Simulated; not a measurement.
# SnSb2Te4: the band gap up the ladder of functionals

One table from this session's results is given with a row withheld; the runs are named, their logs left out.

Program: an electronic-structure code. PAW datasets, plane waves. Computed at 0 K without zero-point motion; spin polarisation is off.

## The structure to begin with

The cell was relaxed beforehand with r2SCAN.

It is trigonal, R-3m (No. 166); a = 4.355 Å, c = 43.170 Å in the conventional setting, 33.76 Å³ an atom. Around Sn lie 6 Te at 3.15 Å; around Sb lie 6 Te at 3.01–3.21 Å; around Te lie 3 Sb at 3.01 Å; around Te lie 3 Sn at 3.15 Å and 3 Sb at 3.21 Å.

Structure file:

```cif
data_structure
_symmetry_space_group_name_H-M 'R-3m:H'
_symmetry_Int_Tables_number 166
_cell_length_a 4.3549
_cell_length_b 4.3549
_cell_length_c 43.1703
_cell_angle_alpha 90.000
_cell_angle_beta 90.000
_cell_angle_gamma 120.000
_cell_volume 709.04
loop_
_atom_site_label
_atom_site_type_symbol
_atom_site_symmetry_multiplicity
_atom_site_Wyckoff_symbol
_atom_site_fract_x
_atom_site_fract_y
_atom_site_fract_z
_atom_site_occupancy
Sn1 Sn 3 a 0.00000 0.00000 0.00000 1
Sb1 Sb 6 c 0.66667 0.33333 0.75656 1
Te1 Te 6 c 0.33333 0.66667 0.79476 1
Te2 Te 6 c 0.33333 0.66667 0.95623 1
```

Set-up of the first run:

input.yaml reads:

```yaml
crystal:
  lattice:
    - [2.1774523563, 1.257152704, 14.3901124412]
    - [-2.1774523563, 1.257152704, 14.3901124412]
    - [0.0, -2.5143054081, 14.3901124412]
  atoms:
    - { symbol: Sn, position: [0.0, 0.0, 0.0] }
    - { symbol: Sb, position: [0.4232311045, 0.4232311045, 0.4232311045] }
    - { symbol: Sb, position: [0.5767688955, 0.5767688955, 0.5767688955] }
    - { symbol: Te, position: [0.1280976916, 0.1280976916, 0.1280976916] }
    - { symbol: Te, position: [0.8719023084, 0.8719023084, 0.8719023084] }
    - { symbol: Te, position: [0.2895632398, 0.2895632398, 0.2895632398] }
    - { symbol: Te, position: [0.7104367602, 0.7104367602, 0.7104367602] }
kpoints:
  mp_grid: { grid: [8, 8, 8] }
  band_path:
    path:
      - [[0.0, 0.0, 0.0], [0.5, 0.5, 0.5], [0.8282452240129, 0.1717547759871, 0.5]]
      - [[0.5, -0.1717547759871, 0.1717547759871], [0.5, -2.915986657876e-16, -5.117138242354e-16], [0.0, 0.0, 0.0], [0.3358773879936, -0.3358773879936, 3.707409454763e-34]]
      - [[0.6641226120064, 1.310607778009e-16, 0.3358773879936], [0.5, 4.778303420624e-16, 0.5], [0.0, 0.0, 0.0]]
    npoints: 10
hamiltonian:
  xc: pbe
scf:
  occupations: { method: fermi_dirac, width: 0.02 }
  n_extra_bands: 5
output:
  forces: true
  stress: true
  eigenvalues: true
  write_density: true
  write_potential: true
  elf: true
  volumetric_format: npy
```

The run is started by

```
> dft run input.yaml --threads 2 --pin off --max-ram 29491MiB --backend cpu --events-out ev --progress --plain --runs-dir out
```

Among the steps run: Band structure with PBE; Single point with r2SCAN; HSE06; PBE+SOC; Single point with PBE0.

One table of the session follows, with a row left open; its other results are not shown here.

```
  level  gap (eV)
    PBE         ?
 r2SCAN      0.59
  HSE06      0.70
PBE+SOC      0.19
   PBE0      1.21
```

**Question.** Estimate the row for PBE.

As computed: gap (eV): 0.45. In the column «gap (eV)» it lies between PBE+SOC (0.19) and r2SCAN (0.59).

Meshes: PBE 8×8×8, r2SCAN 8×8×8, HSE06 4×4×4, PBE+SOC 8×8×8, PBE0 4×4×4

In words: The gap runs from 0.19 eV (PBE+SOC) to 1.21 eV (PBE0). Against HSE06, PBE is short by 0.25 eV, at 64 % of it, and r2SCAN 84 %. PBE0 lies 0.50 eV above HSE06, which differs from it by screening the long-range exchange. The levels disagree on whether the gap is direct.

To keep in mind: Warnings in the runs' records: stress exchange threshold loose, stress scf threshold loose.

Run times: 5 timed runs behind this (inputs of 7 atoms) needed 25 s to 3.7 min of wall time each (median 52 s), on 2 threads of AMD EPYC 7R13 (Zen 3), plus one NVIDIA H100 GPU for 3 of the runs. Among them: PBE band structure, 41 s on 2 threads; r2SCAN single point, 52 s on 2 threads; HSE06 single point, 2.9 min on one NVIDIA H100 GPU, with 2 threads; PBE0 single point, 3.7 min on one NVIDIA H100 GPU, with 2 threads. Each time covers all that its run computed. The hosts were shared, and the program was a development build.
